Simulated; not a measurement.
# AlH3: gradients and densities at the nuclei

Aim: the electric field gradients, contact densities and, where there is spin, contact fields at the nuclei of AlH3, and how far they depend on positions and on the level of theory. The cell is a structure deposited in the COD. Planned: a single point, then a relaxation, then r2SCAN.

Method: DFT, PBE, plane-wave PAW, default files, scalar-relativistic, as far as a step names no other.

1 further run of the same task is left out (it didn't finish).

## (1) The system as given

The structure is orthorhombic, space group Pnnm (No. 58). Conventional cell: a = 5.381 Å, b = 7.356 Å, c = 5.775 Å, α = 90.00°, β = 90.00°, γ = 90.00°. Al (site symmetry 2/m) is surrounded by 6 H at 1.77 to 1.78 Å. Al (site symmetry m) is surrounded by 6 H at 1.66 to 1.79 Å. Around H (site symmetry 2/m) lie 2 Al at 1.67 Å. H (site symmetry 1) is surrounded by 2 Al at 1.78 to 1.79 Å. H (site symmetry m) has 2 Al at 1.68 to 1.71 Å as nearest neighbours. H (site symmetry m) has 2 Al at 1.66 to 1.77 Å as nearest neighbours.

Structure file:

```
Al H
1.0
     5.38062    0.00000    0.00000
     0.00000    7.35553    0.00000
     0.00000    0.00000    5.77509
Al H
6 18
Direct
  0.00000 0.00000 0.50000
  0.50000 0.50000 0.00000
  0.78742 0.08486 0.00000
  0.21258 0.91514 0.00000
  0.28742 0.41514 0.50000
  0.71258 0.58486 0.50000
  0.00000 0.50000 0.50000
  0.50000 0.00000 0.00000
  0.76220 0.07770 0.30880
  0.23780 0.92230 0.30880
  0.26220 0.42230 0.19120
  0.73780 0.57770 0.19120
  0.23780 0.92230 0.69120
  0.76220 0.07770 0.69120
  0.73780 0.57770 0.80880
  0.26220 0.42230 0.80880
  0.09360 0.13020 0.00000
  0.90640 0.86980 0.00000
  0.59360 0.36980 0.50000
  0.40640 0.63020 0.50000
  0.62500 0.27750 0.00000
  0.37500 0.72250 0.00000
  0.12500 0.22250 0.50000
  0.87500 0.77750 0.50000
```

## (2) Single point at the given positions

File input.yaml:

```yaml
crystal:
  lattice:
    - [5.38062, 0.0, 0.0]
    - [0.0, 7.35553, 0.0]
    - [0.0, 0.0, 5.77509]
  atoms:
    - { symbol: Al, position: [0.0, 0.0, 0.5] }
    - { symbol: Al, position: [0.5, 0.5, 0.0] }
    - { symbol: Al, position: [0.78742, 0.08486, 0.0] }
    - { symbol: Al, position: [0.21258, 0.91514, 0.0] }
    - { symbol: Al, position: [0.28742, 0.41514, 0.5] }
    - { symbol: Al, position: [0.71258, 0.58486, 0.5] }
    - { symbol: H, position: [0.0, 0.5, 0.5] }
    - { symbol: H, position: [0.5, 0.0, 0.0] }
    - { symbol: H, position: [0.7622, 0.0777, 0.3088] }
    - { symbol: H, position: [0.2378, 0.9223, 0.3088] }
    - { symbol: H, position: [0.2622, 0.4223, 0.1912] }
    - { symbol: H, position: [0.7378, 0.5777, 0.1912] }
    - { symbol: H, position: [0.2378, 0.9223, 0.6912] }
    - { symbol: H, position: [0.7622, 0.0777, 0.6912] }
    - { symbol: H, position: [0.7378, 0.5777, 0.8088] }
    - { symbol: H, position: [0.2622, 0.4223, 0.8088] }
    - { symbol: H, position: [0.0936, 0.1302, 0.0] }
    - { symbol: H, position: [0.9064, 0.8698, 0.0] }
    - { symbol: H, position: [0.5936, 0.3698, 0.5] }
    - { symbol: H, position: [0.4064, 0.6302, 0.5] }
    - { symbol: H, position: [0.625, 0.2775, 0.0] }
    - { symbol: H, position: [0.375, 0.7225, 0.0] }
    - { symbol: H, position: [0.125, 0.2225, 0.5] }
    - { symbol: H, position: [0.875, 0.7775, 0.5] }
kpoints:
  mp_grid: { grid: [5, 4, 5] }
scf:
  occupations: { method: fermi_dirac, width: 0.02 }
hamiltonian:
  xc: pbe
  pseudopotentials: { kind: paw }
output:
  forces: true
  stress: true
  populations: true
  efg:
    quadrupole_moments_barn: { Al: 0.1466, H: 0.00285783 }
    contact_densities: true
```

Run with:

```sh
$ dft run input.yaml --threads 1 --pin off --max-ram 2560MiB --backend cpu --events-out ev --progress --plain --runs-dir out
```

What it wrote:

```text
Warning: RAYON_NUM_THREADS=1 ignored (pool sized by the plan → 1); use --threads N
Engine: dft, x86_64-unknown-linux-gnu
Pseudopotentials: kind: paw
Pseudopotential: Al, paw, valence charge 3, recommended cutoff 420 eV (normal), Al.paw
Pseudopotential: H, paw, valence charge 1, recommended cutoff 420 eV (normal), H.paw
Functional definition: PBE
  parameter kappa = 0.804
  parameter beta = 0.06672455060314922
  exchange = pbe_x(kappa = kappa, mu = beta*pi^2/3)
  correlation = pbe_c(beta = beta)
Crystal: 24 atoms, lattice volume = 228.563 Å³
Basis set: ecut = 420 eV, 4455 PW (Γ), exchange–correlation on 72×100×80 points (8 copies of the dense FFT grid, shifted against one another)
Bands: 42, of which v1, the nominal top of the filled ones, is band 18 counted from 1 (17 counted from 0)
Symmetry: 8 space group operations
Space group: Pnnm (ITA 58), of the structure as read, at distance tolerance 6.1e-5 Å
k-points: 27 of 100
Non-local potential: Al, projectors of the file, l = 0: 2, l = 1: 2, l = 2: 1
Non-local potential: H, projectors of the file, l = 0: 2, l = 1: 1
PAW form: soft (Blöchl's): semilocal exchange-correlation on the pseudo side does not see the compensation charge
PAW one-centre angular grid: Al, 110 points (default); XC on 64 Gauss nodes
PAW one-centre angular grid: H, 110 points (default); XC on 64 Gauss nodes
Initial density: superposition of atomic densities (neutral atoms: chi_scale 0, normalization atom), corrected by the library's trained network
Initial wavefunctions: pseudopotential atomic-orbital guess
Functional: x = pbe(κ = 0.804, μ = 0.2195149727645171), c = pbe(β = 0.06672455060314922)
SCF iter   1: F=—  HF=-3509.829590 eV  |F-HF|=—  |Δ(HF+E_count)|=         —  Δρ=3.93e-3  dr2=5.98e-2  ethr=1.77e-3  ⟨swp⟩=6.1  Hψ=5881  notcnv=0  defer=234
preconditioner: auto → Resta (q_TF=auto, 2.005 Å⁻¹)  ε∞=2.8  [insulator: Δε(μ)=3.233 eV  Ē_g=10.988 eV  σ=0.020 eV  W_gap=1.00  n_scr=28 (ndim 8)  ℏωp=14.7 eV  f_vac=0.000  D(μ)=0.00/eV (n_scr^D=0)  ε∞_Penn≈2.8]
SCF iter   2: F=—  HF=-3509.813087 eV  |F-HF|=—  |Δ(HF+E_count)|=   1.65e-2  Δρ=1.62e-3  dr2=1.04e-2  ethr=1.66e-4  ⟨swp⟩=2.0  Hψ=1509  notcnv=0  defer=476
SCF iter   3: F=—  HF=-3509.810968 eV  |F-HF|=—  |Δ(HF+E_count)|=   2.12e-3  Δρ=4.25e-4  dr2=3.58e-4  ethr=2.89e-5  ⟨swp⟩=2.2  Hψ=1181  notcnv=0  defer=483
SCF iter   4: F=—  HF=-3509.811163 eV  |F-HF|=—  |Δ(HF+E_count)|=   1.95e-4  Δρ=6.48e-5  dr2=1.35e-5  ethr=9.95e-7  ⟨swp⟩=2.8  Hψ=1201  notcnv=0  defer=483
SCF iter   5: F=—  HF=-3509.811253 eV  |F-HF|=—  |Δ(HF+E_count)|=   8.94e-5  Δρ=1.56e-5  dr2=7.97e-7  ethr=3.76e-8  ⟨swp⟩=2.0  Hψ=1137  notcnv=0  defer=483
SCF iter   6: F=-3509.811254 eV  HF=-3509.811254 eV  |F-HF|=6.23e-8  |Δ(HF+E_count)|=   1.53e-6  Δρ=3.41e-6  dr2=3.74e-8  ethr=2.78e-10  ⟨swp⟩=14.0  Hψ=7593  notcnv=0
SCF 1 converged in 6 iterations: F = -3509.811254 eV  dr2 = 3.74e-8
SCF converged after 6 iterations
Free energy (F): -3509.811254 eV
Harris-Foulkes:  -3509.811254 eV  (|F-HF|=6.23e-8)
Internal energy: -3509.811254 eV  (E = F + TS)
E sigma→0 (E₀):  -3509.811254 eV
Fermi energy:    2.257734 eV
--- Per-component energies (eV) ---
  E_band       = -101.210315
  E_kinetic    = 395.721943
  E_local      = -372.337028  (includes V_loc(G=0)·N_el)
  E_nonlocal   = 84.698649
  E_hartree    = 105.141669
  E_xc         = -402.768542
  E_vxc        = -385.926648  (∫ρ·V_xc dr)
  E_paw        = -2813.433812  (= ΣΔE_a)
  E_vpaw       = -33.627118  (= ΣTr[D̂ρ^β])
  E_aug_tail   = -0.023013  (compensation charges beyond the density's cutoff)
  E_ewald      = -506.811121
  E_smearing   = -0.000000  (= −TS)
  E_closure    = -0.000000  (closes the sum)
  Σ components = -3509.811254   (vs F -3509.811254, Δ=0.00e0)
--- Forces (eV/Å), atoms counted from 1 ---
  atom   1  Al     0.00000000     0.00000000     0.00000000
  atom   2  Al    -0.00000000     0.00000000     0.00000000
  atom   3  Al    -0.59185962    -0.06185652     0.00000000
  atom   4  Al     0.59185962     0.06185652     0.00000000
  atom   5  Al    -0.59185962     0.06185652     0.00000000
  atom   6  Al     0.59185962    -0.06185652     0.00000000
  atom   7  H      0.00000000     0.00000000     0.00000000
  atom   8  H      0.00000000     0.00000000     0.00000000
  atom   9  H      0.58568752    -0.16979634    -0.24885337
  atom  10  H     -0.58568752     0.16979634    -0.24885337
  atom  11  H      0.58568752     0.16979634     0.24885337
  atom  12  H     -0.58568752    -0.16979634     0.24885337
  atom  13  H     -0.58568752     0.16979634     0.24885337
  atom  14  H      0.58568752    -0.16979634     0.24885337
  atom  15  H     -0.58568752    -0.16979634    -0.24885337
  atom  16  H      0.58568752     0.16979634    -0.24885337
  atom  17  H      0.06284507     0.75192383     0.00000000
  atom  18  H     -0.06284507    -0.75192383     0.00000000
  atom  19  H      0.06284507    -0.75192383     0.00000000
  atom  20  H     -0.06284507     0.75192383     0.00000000
  atom  21  H      0.10071063     0.74427406     0.00000000
  atom  22  H     -0.10071063    -0.74427406     0.00000000
  atom  23  H      0.10071063    -0.74427406     0.00000000
  atom  24  H     -0.10071063     0.74427406     0.00000000
  max |Σ_I F_I| component: 3.47e-16 eV/Å
--- Stress (GPa, compression-positive) ---
       -1.111371       0.000000       0.000000
        0.000000       4.157727       0.000000
        0.000000       0.000000      -2.488761
  P = ⅓ Tr σ = 0.1859 GPa (1.859 kbar)
--- PAW observables at the nuclei: V_zz in 10²¹ V/m², potentials from the cell's mean, atoms counted from 1 ---
  atom   1  Al V_zz =    -0.676155   η = 0.6468   by run symmetry: allowed   C_q = -2.3968 MHz
            electrostatic potential = -1222.120582 V   contact ρ = 10081.426679 e/Å³
  atom   2  Al V_zz =    -0.676155   η = 0.6468   by run symmetry: allowed   C_q = -2.3968 MHz
            electrostatic potential = -1222.120582 V   contact ρ = 10081.426679 e/Å³
  atom   3  Al V_zz =    -1.666013   η = 0.7507   by run symmetry: allowed   C_q = -5.9056 MHz
            electrostatic potential = -1222.783919 V   contact ρ = 10081.266919 e/Å³
  atom   4  Al V_zz =    -1.666013   η = 0.7507   by run symmetry: allowed   C_q = -5.9056 MHz
            electrostatic potential = -1222.783919 V   contact ρ = 10081.266919 e/Å³
  atom   5  Al V_zz =    -1.666013   η = 0.7507   by run symmetry: allowed   C_q = -5.9056 MHz
            electrostatic potential = -1222.783919 V   contact ρ = 10081.266919 e/Å³
  atom   6  Al V_zz =    -1.666013   η = 0.7507   by run symmetry: allowed   C_q = -5.9056 MHz
            electrostatic potential = -1222.783919 V   contact ρ = 10081.266919 e/Å³
  atom   7  H  V_zz =    +1.768823   η = 0.0009   by run symmetry: allowed   C_q = +0.1222 MHz
            electrostatic potential = -38.467978 V   contact ρ = 3.242658 e/Å³
  atom   8  H  V_zz =    +1.768823   η = 0.0009   by run symmetry: allowed   C_q = +0.1222 MHz
            electrostatic potential = -38.467978 V   contact ρ = 3.242658 e/Å³
  atom   9  H  V_zz =    +0.841074   η = 0.3340   by run symmetry: allowed   C_q = +0.0581 MHz
            electrostatic potential = -37.799959 V   contact ρ = 2.943608 e/Å³
  atom  10  H  V_zz =    +0.841074   η = 0.3340   by run symmetry: allowed   C_q = +0.0581 MHz
            electrostatic potential = -37.799959 V   contact ρ = 2.943608 e/Å³
  atom  11  H  V_zz =    +0.841074   η = 0.3340   by run symmetry: allowed   C_q = +0.0581 MHz
            electrostatic potential = -37.799959 V   contact ρ = 2.943608 e/Å³
  atom  12  H  V_zz =    +0.841074   η = 0.3340   by run symmetry: allowed   C_q = +0.0581 MHz
            electrostatic potential = -37.799959 V   contact ρ = 2.943608 e/Å³
  atom  13  H  V_zz =    +0.841074   η = 0.3340   by run symmetry: allowed   C_q = +0.0581 MHz
            electrostatic potential = -37.799959 V   contact ρ = 2.943608 e/Å³
  atom  14  H  V_zz =    +0.841074   η = 0.3340   by run symmetry: allowed   C_q = +0.0581 MHz
            electrostatic potential = -37.799959 V   contact ρ = 2.943608 e/Å³
  atom  15  H  V_zz =    +0.841074   η = 0.3340   by run symmetry: allowed   C_q = +0.0581 MHz
            electrostatic potential = -37.799959 V   contact ρ = 2.943608 e/Å³
  atom  16  H  V_zz =    +0.841074   η = 0.3340   by run symmetry: allowed   C_q = +0.0581 MHz
            electrostatic potential = -37.799959 V   contact ρ = 2.943608 e/Å³
  atom  17  H  V_zz =    -0.735283   η = 0.9035   by run symmetry: allowed   C_q = -0.0508 MHz
            electrostatic potential = -37.993171 V   contact ρ = 3.128141 e/Å³
  atom  18  H  V_zz =    -0.735283   η = 0.9035   by run symmetry: allowed   C_q = -0.0508 MHz
            electrostatic potential = -37.993171 V   contact ρ = 3.128141 e/Å³
  atom  19  H  V_zz =    -0.735283   η = 0.9035   by run symmetry: allowed   C_q = -0.0508 MHz
            electrostatic potential = -37.993171 V   contact ρ = 3.128141 e/Å³
  atom  20  H  V_zz =    -0.735283   η = 0.9035   by run symmetry: allowed   C_q = -0.0508 MHz
            electrostatic potential = -37.993171 V   contact ρ = 3.128141 e/Å³
  atom  21  H  V_zz =    +1.514546   η = 0.0056   by run symmetry: allowed   C_q = +0.1047 MHz
            electrostatic potential = -38.117585 V   contact ρ = 3.131397 e/Å³
  atom  22  H  V_zz =    +1.514546   η = 0.0056   by run symmetry: allowed   C_q = +0.1047 MHz
            electrostatic potential = -38.117585 V   contact ρ = 3.131397 e/Å³
  atom  23  H  V_zz =    +1.514546   η = 0.0056   by run symmetry: allowed   C_q = +0.1047 MHz
            electrostatic potential = -38.117585 V   contact ρ = 3.131397 e/Å³
  atom  24  H  V_zz =    +1.514546   η = 0.0056   by run symmetry: allowed   C_q = +0.1047 MHz
            electrostatic potential = -38.117585 V   contact ρ = 3.131397 e/Å³
--- Band table (eV; the first three rows and the last of 27) ---
  k-point 0: bands = ["-8.1218", "-6.9385", "-4.7760", "-4.6204", "-3.9939", "-3.4585", "-3.1375", "-3.0970", "-2.4978", "-2.4588", "-2.1323", "-2.1113", "-1.1691", "-0.7771", "-0.7364", "-0.7096", "-0.4180", "0.1366", "4.0129", "4.2153", "4.6067", "5.4208", "5.6457", "5.8327", "6.6470", "6.8243", "7.0914", "7.8530", "8.3654", "8.7959", "8.8664", "8.8868", "9.0811", "9.6894", "9.7687", "10.1358", "10.3095", "10.5777", "10.7282", "11.3474", "11.4105", "11.9846"]
  k-point 1: bands = ["-7.9768", "-6.8858", "-5.3193", "-4.4941", "-4.1778", "-3.8976", "-3.2522", "-2.8048", "-2.4727", "-2.1152", "-2.0808", "-1.4694", "-1.4506", "-1.1632", "-0.6434", "-0.4096", "-0.2830", "0.1220", "4.2745", "4.4049", "4.4909", "5.0001", "5.8083", "6.2405", "6.9562", "6.9794", "7.0625", "7.8047", "7.9513", "8.0845", "8.4915", "8.8011", "9.0835", "9.2616", "9.7329", "9.9917", "10.3262", "10.7151", "10.7154", "10.9400", "11.1796", "11.5636"]
  k-point 2: bands = ["-7.5661", "-7.0410", "-5.6407", "-5.1049", "-4.1494", "-3.8101", "-3.1230", "-2.9513", "-2.8417", "-2.4800", "-1.5782", "-1.2926", "-0.8363", "-0.6720", "-0.5017", "-0.3980", "-0.2950", "0.0025", "4.0581", "4.3978", "5.3718", "5.3728", "5.5052", "6.0707", "6.6157", "7.0276", "7.1541", "7.2162", "7.9005", "8.0964", "8.2747", "8.6178", "9.1697", "9.4303", "9.4764", "9.8396", "10.0889", "10.1375", "10.1739", "10.2702", "11.4518", "12.2531"]
  k-point 26: bands = ["-6.7267", "-6.7267", "-5.5772", "-5.5772", "-5.2131", "-5.2131", "-3.2240", "-3.2240", "-2.0038", "-2.0038", "-1.6887", "-1.6887", "-0.6635", "-0.6635", "-0.2502", "-0.2502", "0.4478", "0.4478", "4.5471", "4.5471", "5.7111", "5.7111", "5.9286", "5.9286", "6.7221", "6.7221", "7.2099", "7.2099", "7.4995", "7.4995", "8.1414", "8.1414", "9.0558", "9.0558", "9.8042", "9.8042", "10.3466", "10.3466", "11.1454", "11.1454", "11.5034", "11.5034"]
--- Löwdin populations: 24 sites ---
  site symbol       q [e]
     0     Al      2.3026
     1     Al      2.3026
     2     Al      2.2986
     3     Al      2.2986
     4     Al      2.2986
     5     Al      2.2986
     6      H      1.2646
     7      H      1.2646
     8      H      1.1855
     9      H      1.1855
    10      H      1.1855
    11      H      1.1855
    12      H      1.1855
    13      H      1.1855
    14      H      1.1855
    15      H      1.1855
    16      H      1.1912
    17      H      1.1912
    18      H      1.1912
    19      H      1.1912
    20      H      1.2470
    21      H      1.2470
    22      H      1.2470
    23      H      1.2470
  spilling = 0.012068 (of n_electrons = 36.000000)
```

Wall time 15 s (1 thread of Intel Xeon 6975P-C (Granite Rapids), shared host); peak memory 0.57 GiB.

State: gap on the mesh 3.18 eV, largest force 0.755 eV/Å, pressure 0.2 GPa.

The printed gradients, by site:

| site | atoms | first shell | V_zz (10²¹ V/m²) | η | C_Q (MHz) |
| --- | --- | --- | --- | --- | --- |
| Al1 | 1, 2 | 6 H at 1.77–1.78 Å | -0.68 | 0.65 | -2.40 (²⁷Al) |
| Al3 | 3, 4, 5, 6 | 6 H at 1.66–1.79 Å | -1.67 | 0.75 | -5.91 (²⁷Al) |
| H7 | 7, 8 | 2 Al at 1.67 Å, angle 180° | 1.77 | 0.00 | 0.122 (²H) |
| H9 | 9, 10, 11, 12, … | 2 Al at 1.78–1.79 Å, angle 125°; also 1 Al at 3.24 Å | 0.84 | 0.33 | 0.058 (²H) |
| H17 | 17, 18, 19, 20 | 2 Al at 1.68–1.71 Å, angle 101°; also 2 Al at 3.08 Å | -0.74 | 0.90 | -0.051 (²H) |
| H21 | 21, 22, 23, 24 | 2 Al at 1.66–1.77 Å, angle 171° | 1.51 | 0.01 | 0.105 (²H) |

Conventions: |V_zz| ≥ |V_yy| ≥ |V_xx|, η = (V_xx − V_yy)/V_zz, C_Q = eQV_zz/h. Q values from Pyykkö, Mol. Phys. 116, 1328 (2018).

Direction of the V_zz axis (Cartesian unit vector):

```csv
site,atom,x,y,z
Al1,1,0.88,-0.47,0.00
Al3,3,0.98,-0.20,0.00
H7,7,0.93,-0.37,0.00
H9,9,0.37,-0.20,0.91
H21,21,-0.47,0.88,0.00
```

[end of part 1 of 3]
